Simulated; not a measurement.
**Ti2Ga: relaxation and properties**

One table from this session's results is given with a row withheld; the runs are named, their logs left out.

Computed with an electronic-structure code (DFT PBE, scalar-relativistic, plane waves, PAW, unless a step's input says otherwise).

## The starting structure

Symmetry: P6_3/mmc, No. 194, hexagonal system. Conventional cell: a = 4.510 Å, b = 4.510 Å, c = 5.500 Å, α = 90.00°, β = 90.00°, γ = 120.00°. Ti (site symmetry -6m2) is surrounded by 5 Ga at 2.60 to 2.75 Å and 6 Ti at 2.94 Å. Ti (site symmetry -3m) has 8 Ti at 2.75 to 2.94 Å and 6 Ga at 2.94 Å as nearest neighbours. Ga (site symmetry -6m2) has 11 Ti at 2.60 to 2.94 Å as nearest neighbours.

As a file:

```
CELL_PARAMETERS angstrom
4.51000 0.00000 0.00000
-2.25500 3.90577 0.00000
0.00000 0.00000 5.50000
ATOMIC_POSITIONS crystal
Ti 0.33333 0.66667 0.75000
Ti 0.66667 0.33333 0.25000
Ti 0.00000 0.00000 0.00000
Ti 0.00000 0.00000 0.50000
Ga 0.33333 0.66667 0.25000
Ga 0.66667 0.33333 0.75000
```

Source of the structure: the Crystallography Open Database.

Set-up of the first run:

(A quick probe on a coarse mesh, which set the mesh and smearing, is not shown.)

Contents of input.yaml:

```yaml
crystal:
  lattice:
    - [4.5099980207, 0.0, 0.0]
    - [-2.2549990103, 3.9057728569, 0.0]
    - [0.0, 0.0, 5.5]
  atoms:
    - { symbol: Ti, position: [0.3333333333, 0.6666666667, 0.75] }
    - { symbol: Ti, position: [0.6666666667, 0.3333333333, 0.25] }
    - { symbol: Ti, position: [0.0, 0.0, 0.0] }
    - { symbol: Ti, position: [0.0, 0.0, 0.5] }
    - { symbol: Ga, position: [0.3333333333, 0.6666666667, 0.25] }
    - { symbol: Ga, position: [0.6666666667, 0.3333333333, 0.75] }
basis:
  ecutwfc: 420
kpoints:
  mp_grid: { grid: [9, 9, 8] }
hamiltonian:
  xc: pbe
scf:
  occupations: { method: gaussian, width: 0.1 }
output:
  forces: true
  stress: true
  eigenvalues: true
relax:
  adjacent_minimum: "off"
  f_tol: 0.005
  max_steps: 80
  cell: { stress_tol: 0.05 }
```

Steps of the session up to this table: Full relaxation; Electronic structure at the relaxed geometry; The same geometry with r2SCAN; Level of theory: PBE with spin-orbit coupling; Level of theory: LDA.

One of the session's tables, all rows but one given; the rest of the session is left out.

| level | pressure (GPa) |
| --- | --- |
| PBE | 0.0 |
| r2SCAN | -1.9 |
| PBE with spin-orbit coupling | 0.0 |
| LDA | ? |

**Question.** Estimate the row for LDA.

The run gave: pressure (GPa): -9.0. In the column «pressure (GPa)» it is the lowest.

All at the geometry relaxed with the first.

Wall times with 6 atoms in the input, where recorded: PBE single point (2 runs), 8.4 to 99 s each on 1 to 2 threads; LDA single point, 98 s on one thread; PBE cell relaxation, 1.8 min on 2 threads; r2SCAN single point, 2.6 min on one thread; PBE single point with spin-orbit coupling, 5.7 min on one thread. They ran on AMD EPYC 7571 (where recorded). This isn't a like-for-like benchmark. Some hosts were shared, so the times are rough. The program was a development build.
